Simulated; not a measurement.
# What moves the pressure of HfCo?

```yaml
crystal:
  lattice:
    - [3.16400, 0.00000, 0.00000]
    - [0.00000, 3.16400, 0.00000]
    - [0.00000, 0.00000, 3.16400]
  atoms:
    - { symbol: Hf, position: [0.50000, 0.50000, 0.50000] }
    - { symbol: Co, position: [0.00000, 0.00000, 0.00000] }
```

Atoms are numbered in the order listed.

The cell is COD entry 1525530, as deposited and not checked against the literature; nothing was relaxed.

Other magnetic orders may lie lower; this is the state that the run reached.

Level of theory: DFT, PBE, all-electron LAPW, scalar-relativistic.

The runs use a Γ-centred 13×13×13 k mesh, Fermi–Dirac smearing of 0.08 eV, basis error target 0.5 meV/atom, spin-polarised from start moments Co2 2 μB.

Spin–orbit coupling is off unless a change turns it on.

In this reference run the pressure is 0.4 GPa (positive in compression). Each change below is made alone, on the same k mesh, with fractional coordinates held unless an atom is moved; x, y and z are the Cartesian axes.

Question: Order the changes by the shift of the pressure, most negative first.
A. volume scaled by 1.03
B. no spin polarisation
C. spin-orbit coupling on
D. volume scaled by 0.97
E. functional pbesol
F. functional r2scan

Answer: E (-7.3 GPa), A (-4.2 GPa), B (-2.2 GPa), C (-0.4 GPa), F (+0.6 GPa), D (+4.9 GPa).

Timing: 7 timed runs behind this (inputs of 2 atoms) took 35 s to 17 min of wall time each (median 89 s), on one thread (processor not recorded). The program was a development build.
